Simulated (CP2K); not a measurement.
The system is NbAl3.

```
CELL_PARAMETERS angstrom
5.07689 0.00000 0.00000
2.18155 4.58428 0.00000
-3.62922 -2.29214 2.71102
ATOMIC_POSITIONS crystal
Nb 0.00000 0.00000 0.00000
Al 0.25000 0.75000 0.50000
Al 0.75000 0.25000 0.50000
Al 0.50000 0.50000 0.00000
```

The cell comes from a database or a generator and needn't be the stable form of this composition.

```yaml
Program: CP2K 2026.2
Task: single point
Functional: PBEsol
Potentials_or_basis: POTENTIAL_UZH Nb GTH-PBE-q13, Al GTH-PBE-q3; TZVP-MOLOPT-PBE-GTH basis
Density_cutoff: 6123 eV
k_mesh: 10 × 10 × 10
Occupations: fermi-dirac, width 0.05 eV
Spin: no spin polarisation
```

On this cell: pressure 0.8 GPa; largest force under 0.003 eV/Å; band gap on the k mesh none (metal or under the smearing width).

The same run follows on a disturbed copy (atoms moved at random, drawn with an rms of 0.05 Å):

```
Nb Al
1.0
     5.07689    0.00000    0.00000
     2.18155    4.58428    0.00000
    -3.62922   -2.29214    2.71102
Nb Al
1 3
Direct
  0.01252 0.99349 0.00162
  0.26676 0.77860 0.54049
  0.74767 0.25350 0.50668
  0.52260 0.50509 0.01989
```

Q: What changes?

A: The energy (extrapolated to zero smearing) moves by +18.1 meV/atom; pressure 1.3 GPa; largest force 0.826 eV/Å; band gap on the k mesh none (metal or under the smearing width).

Forces on the atoms (eV/Å):
```
Nb  -0.417  0.195  0.640
Al   0.214 -0.279 -0.748
Al   0.358  0.065  0.455
Al  -0.156  0.019 -0.348
```

Stress tensor (GPa, compression positive):
```
 1.06  0.45 -0.08
 0.45  1.34  0.21
-0.08  0.21  1.55
```

Caveats: the potentials were made for another functional, which shifts forces and pressure; the basis of atomic orbitals isn't converged, which shifts pressures, moduli and gaps.

Of two timed runs behind this (PBEsol single point; inputs of 4 atoms), the shorter took 2.2 min of wall time and the longer 2.6 min, on 3 MPI ranks of Intel Xeon Platinum 8488C (Sapphire Rapids). Launch command: `OMP_NUM_THREADS=1 mpirun -n 3 cp2k.psmp -i nbal3_scf.inp -o nbal3_scf.out`. The hosts were shared with other jobs, which can slow a run.
